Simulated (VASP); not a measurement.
A run of VASP 6.6.1 is set up as follows.

File INCAR:

```
PREC = Accurate
ENCUT = 520
EDIFF = 1E-7
ISMEAR = 0
SIGMA = 0.024
LREAL = F
LASPH = T
NELM = 80
ALGO = Normal
ISIF = 2
LWAVE = F
LCHARG = F
GGA = PE
NBANDS = 18
```

The input KPOINTS:

```
regular mesh
0
Gamma
  8 8 5
```

POSCAR

```
HfS2
1.0
    3.6396641800      0.0000000000      0.0000000000
   -1.8198320900      3.1520416411      0.0000000000
    0.0000000000      0.0000000000      6.0555624700
Hf S
1 2
Direct
    0.0000000000      0.0000000000      0.0000000000
    0.3333333333      0.6666666667      0.2360479500
    0.6666666667      0.3333333333      0.7639520500
```

Potentials or basis: VASP PAW PBE potentials, release 64 (Hf_pv, S).

Run with:

```bash
$ cat potpaw_PBE.64/Hf_pv/POTCAR potpaw_PBE.64/S/POTCAR > POTCAR
$ mpirun -np 1 vasp_std > vasp.out
```

(1) What does it give for the pressure?

(2) Estimate the band gap on the k mesh.

## Answers

(1) 1.3 GPa.

(2) 1.22 eV, indirect (least direct gap 1.93 eV).

Caveat: spin-orbit coupling is left out, which moves the levels of the heavy elements; an odd mesh through Γ misses points on the zone boundary, where band edges often lie; this functional lacks dispersion, which binds the layers, so the pressure and a relaxed spacing across them are unreliable.

The gap isn't set beside the measured one, since this odd mesh misses points on the zone boundary.

Timing: the PBE single point behind this (3 atoms in its input) took 29 s (wall time) on one MPI rank of AMD EPYC 9R14 (Zen 4). The host was shared with other jobs, which can slow a run.
